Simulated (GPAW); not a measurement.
SiC (Moissanite):

```
Si C
1.0
     3.07600    0.00000    0.00000
    -1.53800    2.66389    0.00000
     0.00000    0.00000    5.04800
Si C
2 2
Direct
  0.66667 0.33333 0.50000
  0.33333 0.66667 0.00000
  0.66667 0.33333 0.88500
  0.33333 0.66667 0.38500
```

* Program: GPAW 26.7.0
* Task: relaxation of cell and atoms
* Functional: revPBE
* Dispersion: D3(BJ)
* Potentials or basis: the program's PAW data sets (release 1.2.1) made for this functional
* Cutoff: 800 eV
* Basis: pw
* k mesh: 7 × 7 × 4
* Occupations: fermi-dirac, width 0.05 eV
* Spin: no spin polarisation

At the start: pressure -2.0 GPa; volume 10.34 Å³/atom.

Task: How do energy, volume and symmetry change on relaxing?

Result: Over 7 steps the energy falls by 10.0 meV/atom and the volume is 10.23 Å³/atom (-1.0 %); space group P6_3mc (No. 186, to 0.05 Å).

Step by step:
| step | energy change (eV) | largest force (eV/Å) | pressure (GPa) | volume (Å³) |
| --- | --- | --- | --- | --- |
| 1 | 0.0000 | 0.7772 | -1.97 | 41.36 |
| 2 | -0.0281 | 0.4201 | -1.88 | 41.31 |
| 3 | -0.0390 | 0.0640 | -1.33 | 41.19 |
| 4 | -0.0395 | 0.0093 | -1.18 | 41.16 |
| 5 | -0.0399 | 0.0289 | -0.69 | 41.07 |
| 6 | -0.0401 | 0.0271 | -0.13 | 40.97 |
| 7 | -0.0401 | 0.0085 | 0.04 | 40.94 |

Final structure:
```xyz
4
Lattice="3.0657 0.0000 0.0000 -1.5329 2.6550 0.0000 0.0000 0.0000 5.0296" Properties=species:S:1:pos:R:3 pbc="T T T"
Si    1.5329    0.8850    2.5379
Si    0.0000    1.7700    0.0231
C     1.5329    0.8850    4.4281
C     0.0000    1.7700    1.9133
```

Caveat: the real-space grid changes only in steps as the cell moves.

The revPBE+D3(BJ) cell relaxation behind this (4 atoms in its input) needed 57 s of wall time on one thread of Intel Xeon 6975P-C (Granite Rapids). The host was shared with other jobs.
